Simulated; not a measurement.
This script makes an equation of state with a fit of AlAs, space group P6_3mc with the Python package of the program (0.2.0).

`alas_eos.py`:
```python
'''Bulk modulus of AlAs from an E(V) curve.'''

import dft as az
from ase.eos import EquationOfState
from ase.units import GPa
import numpy as np

vectors0 = np.array([
    [4.002394, 0.0, 0.0],
    [-2.001197, 3.466175, 0.0],
    [0.0, 0.0, 6.577805],
])
sites = [
    ('Al', [1 / 3, 2 / 3, 0.000683]),
    ('Al', [2 / 3, 1 / 3, 0.500683]),
    ('As', [1 / 3, 2 / 3, 0.375317]),
    ('As', [2 / 3, 1 / 3, 0.875317]),
]


def make_crystal(cell):
    crystal = az.Crystal(lattice=az.Lattice.of(cell))
    for symbol, position in sites:
        crystal = crystal.atom(symbol, position)
    return crystal

# scale the volume, keep shape and fractions
volumes, energies = [], []
for scale in np.linspace(0.9, 1.1, 9):
    cell = vectors0 * scale ** (1 / 3)
    model = (
        make_crystal(cell).calculation()
        .occupations('Fixed')
        .functional('PBEsol')
        .basis(500)
        .kpoints(6, 6, 4)
    )
    data = model.run().report
    volumes.append(abs(np.linalg.det(cell)) / len(sites))
    energies.append(data['free_energy_ev'] / len(sites))
    print(f'V = {volumes[-1]:8.4f} A^3/atom  F = {energies[-1]:.5f} eV/atom')

eos = EquationOfState(volumes, energies, eos='sj')
v0, e0, bulk = eos.fit()
print(f'V0 = {v0:.4f} A^3/atom, E0 = {e0:.5f} eV/atom, B = {bulk / GPa:.1f} GPa')
```

Its results, one of them left out:

| V (Å³/atom) | F less the lowest row shown (meV/atom) |
| --- | --- |
| 20.532 | 63.23 |
| 21.102 | 34.18 |
| 21.673 | ? |
| 22.243 | 3.67 |
| 22.813 | 0.00 |
| 23.384 | 2.80 |
| 23.954 | 11.27 |
| 24.524 | 24.71 |
| 25.095 | 42.50 |

What is the missing energy at 21.673 Å³ an atom?

A third-order Birch-Murnaghan fit, E = E0 + (9 V0 B0 / 16) [(t - 1)³ B' + (t - 1)² (6 - 4t)] with t = (V0/V)^(2/3), through the 8 rows shown gives V0 = 22.840 Å³, B0 = 72.1 GPa, B' = 4.25 and E0 = 0.00 meV. At V = 21.673 Å³, t = 1.03558, and the fit interpolates to 14.71 meV. The run gave 14.72 meV, a miss of 0.01 meV.

Notes:
- Shape and fractional positions are held along the curve, so the bulk modulus is an upper value where they are free to relax, by a factor of two or more in layered or hydrogen-bonded cells.
- This cell is a computed structure, which may not be the phase found in nature.
- Timing: 28 s on 1 thread of Intel(R) Xeon(R) Processor @ 2.30GHz (shared host), peak memory 0.52 GiB.
